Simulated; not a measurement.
Input, command and steps of a relaxation.

```yaml
crystal:
  lattice:
    - [3.8593500939, 0.0, 0.0]
    - [-1.929675047, 3.3422952234, 0.0]
    - [0.0, 0.0, 7.1545187703]
  atoms:
    - { symbol: Hf, position: [0.6666666667, 0.3333333333, 0.9884328602] }
    - { symbol: Se, position: [0.0, 0.0, 0.2161191588] }
    - { symbol: S, position: [0.3333333333, 0.6666666667, 0.795447981] }
basis:
  ecutwfc: 420
kpoints:
  mp_grid: { grid: [9, 9, 4] }
hamiltonian:
  xc: pbe
scf:
  occupations: { method: gaussian, width: 0.02 }
output:
  forces: true
  stress: true
  eigenvalues: true
relax:
  adjacent_minimum: "off"
  f_tol: 0.008
  max_steps: 40
```

```bash
dft run input.yaml --threads 1 --pin off --max-ram 1331MiB --backend cpu --events-out ev --progress --plain --runs-dir out
```

Level of theory: DFT PBE, scalar-relativistic, plane waves, PAW.

Of 4 frames 4 are shown, positions in Å and forces in eV/Å; the SCF threshold varies from step to step. The mark taken_back stands on steps that the optimiser undid.

```xyz
3
Lattice="3.8594 0.0000 0.0000 -1.9297 3.3423 0.0000 0.0000 0.0000 7.1545" Properties=species:S:1:pos:R:3:forces:R:3 pbc="T T T" step=1 free_energy_over_end_meV_per_atom=12.56
Hf    1.9297    1.1141    7.0718    0.0000    0.0000    0.0245
Se    0.0000    0.0000    1.5462    0.0000    0.0000   -0.6001
S     0.0000    2.2282    5.6910    0.0000    0.0000    0.5755
3
Lattice="3.8594 0.0000 0.0000 -1.9297 3.3423 0.0000 0.0000 0.0000 7.1545" Properties=species:S:1:pos:R:3:forces:R:3 pbc="T T T" step=2 free_energy_over_end_meV_per_atom=43.76 taken_back
Hf    1.9297    1.1141    7.0823    0.0000    0.0000   -0.3107
Se    0.0000    0.0000    1.3625    0.0000    0.0000    1.2872
S     0.0000    2.2282    5.8642    0.0000    0.0000   -0.9773
3
Lattice="3.8594 0.0000 0.0000 -1.9297 3.3423 0.0000 0.0000 0.0000 7.1545" Properties=species:S:1:pos:R:3:forces:R:3 pbc="T T T" step=3 free_energy_over_end_meV_per_atom=0.01
Hf    1.9297    1.1141    7.0697    0.0000    0.0000    0.0208
Se    0.0000    0.0000    1.4822    0.0000    0.0000    0.0019
S     0.0000    2.2282    5.7571    0.0000    0.0000   -0.0228
3
Lattice="3.8594 0.0000 0.0000 -1.9297 3.3423 0.0000 0.0000 0.0000 7.1545" Properties=species:S:1:pos:R:3:forces:R:3 pbc="T T T" step=4 free_energy_over_end_meV_per_atom=0.00
Hf    1.9297    1.1141    7.0705    0.0000    0.0000    0.0076
Se    0.0000    0.0000    1.4832    0.0000    0.0000   -0.0036
S     0.0000    2.2282    5.7553    0.0000    0.0000   -0.0040
```

Spin–orbit coupling is left out, which can shift energies with elements as heavy as these. The cell holds layers, and where no dispersion correction was added their binding is poorly described.

The PBE relaxation behind this (3 atoms in its input) needed 52 s of wall time on one thread (processor not recorded). The program was a development build.
